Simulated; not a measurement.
## BeSe: symmetry broken, then relaxed

Level of theory: DFT LDA, scalar-relativistic, plane waves, PAW. The runs took a 420 eV cutoff, a Γ-centred 4×4×4 mesh and Gaussian smearing (0.05 eV). No spin polarisation. Energies are free energies at this smearing, counted from the undisturbed cell; pressure is positive in compression.

Zero of the scan (relaxed at this level):

```
Be Se
1.0
     5.08146    0.00000    0.00000
     0.00000   -5.08146    0.00000
     0.00000    0.00000   -5.08146
Be Se
4 4
Direct
  0.00000 0.00000 0.00000
  0.50000 0.50000 0.00000
  0.50000 0.00000 0.50000
  0.00000 0.50000 0.50000
  0.75000 0.75000 0.75000
  0.25000 0.25000 0.75000
  0.25000 0.75000 0.25000
  0.75000 0.25000 0.25000
```

The atoms are displaced (Å, in the unstrained cell):

| atom | ux | uy | uz |
| --- | --- | --- | --- |
| Be1 | 0.081 | -0.052 | -0.160 |
| Be2 | 0.010 | 0.010 | -0.034 |
| Be3 | 0.035 | 0.038 | -0.063 |
| Be4 | -0.002 | 0.075 | -0.011 |
| Se5 | -0.113 | -0.023 | 0.068 |
| Se6 | 0.182 | 0.101 | 0.009 |
| Se7 | -0.055 | 0.023 | 0.044 |
| Se8 | -0.138 | -0.172 | 0.147 |

Cell and atoms are then relaxed.

Problem. Does the relaxation return to the undisturbed structure?

Solution. Yes (up to a choice of domain or origin): same space group and volume, and an energy 0.0 meV/atom from it. The disturbance itself cost 160.4 meV/atom. The final space group reads F-43m (tolerance 0.05 Å) and the volume changes by -0.06 %.

Final structure:

```
Be Se
1.0
     5.08031    0.00005   -0.00004
    -0.00005   -5.08050    0.00004
     0.00004    0.00004   -5.08055
Be Se
4 4
Direct
  0.99998 0.99998 0.00000
  0.50000 0.49999 0.00001
  0.50001 0.00001 0.49994
  0.00002 0.49999 0.50006
  0.74999 0.75001 0.75000
  0.25001 0.24998 0.75001
  0.24998 0.75000 0.25000
  0.75000 0.25004 0.24999
```

The relaxation, step by step (energy from the first step; small jumps at an unchanged geometry come where the plane waves are selected anew for the new cell):

```csv
step,ΔE (meV/atom),largest force component (eV/Å),pressure (GPa)
1,0.0,2.796,2.83
2,-130.3,1.161,1.83
3,-160.3,0.020,0.30
4,-160.4,0.001,0.06
5,-160.4,0.001,0.06
```

Frames along the relaxation (Å, eV/Å):

```xyz
8
Lattice="5.081 0.000 0.000 0.000 -5.081 0.000 0.000 0.000 -5.081" Properties=species:S:1:pos:R:3:forces:R:3 pbc="T T T" step=1
Be    0.081   -0.052   -0.160   -1.013   -0.474    1.487
Be    2.550   -2.531   -0.034   -1.639   -1.859    2.079
Be    2.576    0.038   -2.603   -0.335   -0.264    1.977
Be   -0.002   -2.465   -2.552   -0.151   -0.295   -0.041
Se    3.698   -3.834   -3.743    2.111    0.868   -1.175
Se    1.452   -1.170   -3.802   -2.248   -1.079   -0.498
Se    1.215   -3.788   -1.227    0.487    0.307   -1.095
Se    3.673   -1.442   -1.123    2.787    2.796   -2.736
8
Lattice="5.059 -0.070 0.034 0.070 -5.068 -0.039 -0.034 -0.039 -5.059" Properties=species:S:1:pos:R:3:forces:R:3 pbc="T T T" step=2
Be    0.027    0.000   -0.016   -0.315   -0.302    0.330
Be    2.610   -2.529   -0.019   -0.894   -0.861    0.875
Be    2.498   -0.040   -2.592   -0.142   -0.177    1.097
Be   -0.005   -2.566   -2.529   -0.013   -0.008    0.144
Se    3.823   -3.914   -3.797    0.359    0.540   -0.389
Se    1.267   -1.301   -3.773   -0.263   -0.334   -0.409
Se    1.297   -3.817   -1.263    0.422    0.120   -0.488
Se    3.765   -1.363   -1.202    0.845    1.021   -1.161
8
Lattice="5.075 0.002 -0.002 -0.002 -5.076 0.002 0.002 0.002 -5.076" Properties=species:S:1:pos:R:3:forces:R:3 pbc="T T T" step=3
Be    0.000    0.000   -0.001    0.004   -0.003   -0.002
Be    2.536   -2.536    0.000   -0.005   -0.010    0.005
Be    2.540    0.003   -2.538   -0.001    0.000   -0.004
Be    0.001   -2.536   -2.539   -0.005   -0.004    0.008
Se    3.806   -3.805   -3.808    0.000    0.010    0.013
Se    1.271   -1.265   -3.807   -0.006   -0.004    0.002
Se    1.267   -3.805   -1.268   -0.003   -0.004   -0.002
Se    3.805   -1.269   -1.268    0.017    0.015   -0.020
8
Lattice="5.080 0.000 0.000 0.000 -5.080 0.000 0.000 0.000 -5.081" Properties=species:S:1:pos:R:3:forces:R:3 pbc="T T T" step=4
Be    0.000    0.000    0.000    0.000   -0.001    0.000
Be    2.540   -2.540    0.000    0.000   -0.001    0.001
Be    2.540    0.000   -2.540    0.000    0.000   -0.001
Be    0.000   -2.540   -2.541   -0.001    0.000    0.001
Se    3.810   -3.810   -3.810    0.000    0.000    0.000
Se    1.270   -1.270   -3.810    0.000    0.000    0.000
Se    1.270   -3.810   -1.270    0.000    0.000    0.000
Se    3.810   -1.270   -1.270    0.001    0.001   -0.001
8
Lattice="5.080 0.000 0.000 0.000 -5.080 0.000 0.000 0.000 -5.081" Properties=species:S:1:pos:R:3:forces:R:3 pbc="T T T" step=5
Be    0.000    0.000    0.000    0.000   -0.001    0.000
Be    2.540   -2.540    0.000    0.000   -0.001    0.001
Be    2.540    0.000   -2.540    0.000    0.000   -0.001
Be    0.000   -2.540   -2.541   -0.001    0.000    0.001
Se    3.810   -3.810   -3.810    0.000    0.000    0.000
Se    1.270   -1.270   -3.810    0.000    0.000    0.000
Se    1.270   -3.810   -1.270    0.000    0.000    0.000
Se    3.810   -1.270   -1.270    0.001    0.001   -0.001
```

Cost: 3 runs of about 1.8 core-minutes in all, on Intel Xeon Platinum 8375C (Ice Lake) (shared hosts).